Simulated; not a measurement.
# Vacancy hop by nudged elastic band: AlClO

The command:

```bash
dft run input.yaml --threads 4 --pin off --max-ram 8192MiB --backend cpu --events-out ev --progress --plain --runs-dir out
```

Input:

```yaml
crystal:
  lattice:
    - [7.280058, 0.0, 0.0]
    - [0.0, 7.259948, 0.0]
    - [0.0, 0.0, 7.712437]
  atoms:
    - { symbol: Al, position: [0.00041572, 0.24832376, 0.07445211] }
    - { symbol: Al, position: [0.25014298, 0.00052438, 0.93270979] }
    - { symbol: O, position: [-0.00356734, 0.00250189, 0.93580344] }
    - { symbol: O, position: [0.24448884, 0.24658099, 0.06258857] }
    - { symbol: Cl, position: [0.00216691, 0.00296058, 0.30135752] }
    - { symbol: Cl, position: [0.25626816, 0.24355963, 0.70248631] }
    - { symbol: Al, position: [-0.00188884, 0.74529665, 0.07144304] }
    - { symbol: Al, position: [0.24457939, 0.49981607, 0.93149434] }
    - { symbol: O, position: [0.00338503, 0.50173483, 0.94104361] }
    - { symbol: O, position: [0.24915498, 0.75539434, 0.05877439] }
    - { symbol: Cl, position: [0.00260133, 0.50061511, 0.29925281] }
    - { symbol: Cl, position: [0.2496664, 0.75196756, 0.70203451] }
    - { symbol: Al, position: [0.50475067, 0.24657851, 0.0690315] }
    - { symbol: Al, position: [0.74965759, -0.00012329, 0.92337126] }
    - { symbol: O, position: [0.75024613, 0.24637403, 0.0589754] }
    - { symbol: Cl, position: [0.5014768, -0.00119015, 0.30025311] }
    - { symbol: Cl, position: [0.74745453, 0.25255425, 0.7018613] }
    - { symbol: Al, position: [0.50066655, 0.74647623, 0.07068318] }
    - { symbol: Al, position: [0.74938771, 0.50212412, 0.92845305] }
    - { symbol: O, position: [0.49806126, 0.4999276, 0.94296037] }
    - { symbol: O, position: [0.74295486, 0.7507018, 0.06007548] }
    - { symbol: Cl, position: [0.49930749, 0.49855683, 0.29688094] }
    - { symbol: Cl, position: [0.74862252, 0.75086416, 0.69838789] }
kpoints:
  mp_grid: { grid: [2, 2, 2] }
magnetization:
  spin_polarized: false
scf:
  occupations: { method: fermi_dirac, width: 0.1 }
hamiltonian:
  pseudopotentials: { kind: paw }
  xc: pbe
basis:
  ecutwfc: 420
neb:
  images: 3
  relax_end_points: true
  climbing: true
  f_tol: 0.05
  max_iterations: 40
  order_check: false
  final_atoms:
    - { symbol: Al, position: [0.00041572, 0.24832376, 0.07445211] }
    - { symbol: Al, position: [0.25014298, 0.00052438, 0.93270979] }
    - { symbol: O, position: [-0.00356734, 0.00250189, 0.93580344] }
    - { symbol: O, position: [0.24448884, 0.24658099, 0.06258857] }
    - { symbol: Cl, position: [0.00216691, 0.00296058, 0.30135752] }
    - { symbol: Cl, position: [0.25626816, 0.24355963, 0.70248631] }
    - { symbol: Al, position: [-0.00188884, 0.74529665, 0.07144304] }
    - { symbol: Al, position: [0.24457939, 0.49981607, 0.93149434] }
    - { symbol: O, position: [0.00338503, 0.50173483, 0.94104361] }
    - { symbol: O, position: [0.24915498, 0.75539434, 0.05877439] }
    - { symbol: Cl, position: [0.00260133, 0.50061511, 0.29925281] }
    - { symbol: Cl, position: [0.2496664, 0.75196756, 0.70203451] }
    - { symbol: Al, position: [0.50475067, 0.24657851, 0.0690315] }
    - { symbol: Al, position: [0.74965759, -0.00012329, 0.92337126] }
    - { symbol: O, position: [0.49943249, -0.00177347, -0.05706687] }
    - { symbol: Cl, position: [0.5014768, -0.00119015, 0.30025311] }
    - { symbol: Cl, position: [0.74745453, 0.25255425, 0.7018613] }
    - { symbol: Al, position: [0.50066655, 0.74647623, 0.07068318] }
    - { symbol: Al, position: [0.74938771, 0.50212412, 0.92845305] }
    - { symbol: O, position: [0.49806126, 0.4999276, 0.94296037] }
    - { symbol: O, position: [0.74295486, 0.7507018, 0.06007548] }
    - { symbol: Cl, position: [0.49930749, 0.49855683, 0.29688094] }
    - { symbol: Cl, position: [0.74862252, 0.75086416, 0.69838789] }
```

Origin of the cell: a database entry, scaled a little.

The cell is 2×2×1 cells of AlClO with one O taken out; atom 15 (O) hops into the empty site, 2.72 Å away before the end points are relaxed. All atoms were shaken by about 0.02 Å first.

Output (shortened):

```
SCF iter   1: F=—  HF=-16933.649351 eV  Δρ=3.17e-3  dr2=8.01e-2  defer=29
SCF iter   2: F=—  HF=-16933.638204 eV  Δρ=1.70e-3  dr2=1.70e-2  defer=43
SCF iter   3: F=—  HF=-16933.635538 eV  Δρ=6.16e-4  dr2=2.51e-3  defer=43
[… 3 lines left out …]
SCF iter   7: F=—  HF=-16933.634822 eV  Δρ=1.36e-5  dr2=7.85e-7  defer=43
SCF iter   8: F=—  HF=-16933.634822 eV  Δρ=7.69e-6  dr2=2.14e-7  defer=43
SCF iter   9: F=-16933.634823 eV  HF=-16933.634822 eV  Δρ=1.39e-6  dr2=1.17e-8
NEB iter   1: max|band force component| = 1.753e1 eV/Å  barrier→ = 7.8816 eV  barrier← = 7.7521 eV  Δτ_max = 0.1708 Å  (52 SCF iters)
NEB iter   2: max|band force component| = 7.254e0 eV/Å  barrier→ = 4.0155 eV  barrier← = 3.8861 eV  Δτ_max = 0.2000 Å  (29 SCF iters)
NEB iter   3: max|band force component| = 3.307e0 eV/Å  barrier→ = 2.8546 eV  barrier← = 2.7251 eV  Δτ_max = 0.2000 Å  (29 SCF iters)
NEB iter   4: max|band force component| = 1.164e0 eV/Å  barrier→ = 2.3891 eV  barrier← = 2.2597 eV  Δτ_max = 0.1492 Å  (29 SCF iters)
NEB iter   5: max|band force component| = 9.143e-1 eV/Å  barrier→ = 2.0971 eV  barrier← = 1.9676 eV  Δτ_max = 0.1962 Å  (26 SCF iters)
NEB iter   6: max|band force component| = 5.219e-1 eV/Å  barrier→ = 2.2963 eV  barrier← = 2.1668 eV  Δτ_max = 0.2000 Å  (29 SCF iters)
NEB iter   7: max|band force component| = 1.484e0 eV/Å  barrier→ = 2.4527 eV  barrier← = 2.3233 eV  Δτ_max = 0.0987 Å  (29 SCF iters)
NEB iter   8: max|band force component| = 1.401e0 eV/Å  barrier→ = 2.1501 eV  barrier← = 2.0206 eV  Δτ_max = 0.1024 Å  (27 SCF iters)
NEB iter   9: max|band force component| = 5.740e-1 eV/Å  barrier→ = 1.8090 eV  barrier← = 1.6795 eV  Δτ_max = 0.2000 Å  (26 SCF iters)
NEB iter  10: max|band force component| = 1.442e0 eV/Å  barrier→ = 2.0183 eV  barrier← = 1.8889 eV  CI = image 2  Δτ_max = 0.2000 Å  (27 SCF iters)
[… 21 lines left out …]
NEB iter  32: max|band force component| = 1.093e0 eV/Å  barrier→ = 3.2793 eV  barrier← = 3.1499 eV  CI = image 1  Δτ_max = 0.1938 Å  (24 SCF iters)
NEB iter  33: max|band force component| = 1.053e0 eV/Å  barrier→ = 3.2206 eV  barrier← = 3.0912 eV  CI = image 1  Δτ_max = 0.1943 Å  (24 SCF iters)
NEB iter  34: max|band force component| = 9.824e-1 eV/Å  barrier→ = 3.1551 eV  barrier← = 3.0256 eV  CI = image 1  Δτ_max = 0.1955 Å  (24 SCF iters)
NEB iter  35: max|band force component| = 8.633e-1 eV/Å  barrier→ = 3.0784 eV  barrier← = 2.9489 eV  CI = image 1  Δτ_max = 0.1977 Å  (24 SCF iters)
NEB iter  36: max|band force component| = 7.337e-1 eV/Å  barrier→ = 3.0007 eV  barrier← = 2.8712 eV  CI = image 1  Δτ_max = 0.2000 Å  (24 SCF iters)
NEB iter  37: max|band force component| = 7.260e-1 eV/Å  barrier→ = 2.9110 eV  barrier← = 2.7816 eV  CI = image 1  Δτ_max = 0.2000 Å  (24 SCF iters)
NEB iter  38: max|band force component| = 6.085e-1 eV/Å  barrier→ = 2.6079 eV  barrier← = 2.4785 eV  CI = image 1  Δτ_max = 0.1006 Å  (25 SCF iters)
NEB iter  39: max|band force component| = 4.317e-1 eV/Å  barrier→ = 2.5715 eV  barrier← = 2.4420 eV  CI = image 1  Δτ_max = 0.1946 Å  (24 SCF iters)
NEB iter  40: max|band force component| = 3.590e-1 eV/Å  barrier→ = 2.5483 eV  barrier← = 2.4189 eV  CI = image 1  Δτ_max = 0.1921 Å  (25 SCF iters)
Error: NEB band did not converge after 40 iterations: max|band force component| = 3.59e-1 eV/Å (threshold 5.0e-2); raise `neb.max_iterations` in a new run, which can start from the last band […]
  atom  22  Cl     0.049933     0.020974     0.117178
  atom  23  Cl     0.042934    -0.086545     0.064204
  max |Σ_I F_I| component: 4.05e-5 eV/Å
  k-point 0: bands = ["-16.4324", "-15.6043", "-15.4216", "-15.3678", "-14.3344", "-14.1582", "-13.9001", "-11.6223", "-11.4634", "-11.3254", "-11.2622", "-11.1589", "-10.9215", "-10.7505", " […]
  k-point 1: bands = ["-16.4312", "-15.6042", "-15.4215", "-15.3678", "-14.3345", "-14.1581", "-13.9018", "-11.7059", "-11.4303", "-11.3138", "-11.2586", "-11.1142", "-10.9186", "-10.7540", " […]
  k-point 2: bands = ["-16.4259", "-15.6051", "-15.4268", "-15.3743", "-14.3287", "-14.1595", "-13.8978", "-11.6004", "-11.4474", "-11.2857", "-11.2600", "-11.1835", "-10.9781", "-10.7739", " […]
  k-point 7: bands = ["-16.1609", "-16.1097", "-15.3933", "-15.1870", "-14.3347", "-14.0289", "-13.9931", "-11.6272", "-11.4921", "-11.3433", "-11.1955", "-11.1232", "-10.9762", "-10.7748", " […]
Error: NEB band did not converge after 40 iterations: max|band force component| = 3.59e-1 eV/Å (threshold 5.0e-2); raise `neb.max_iterations` in a new run, which can start from the last band […]
```

The calculation stopped without meeting its thresholds.

Caveats: the k mesh is coarse if the cell is a metal; a small cell with a neutral vacancy and no spin, whose shape can make like sites unlike; the cell is held at a rescaled volume, and strain moves barriers; the hop was drawn among near neighbours and need not be the easiest path; few images and a loose tolerance, and neither the top nor the ends were tested for their order.

It ran for 13 min on 4 threads of Arm Neoverse V2, with other jobs on the host, peak memory 1.7 GiB, from the program's own first density.
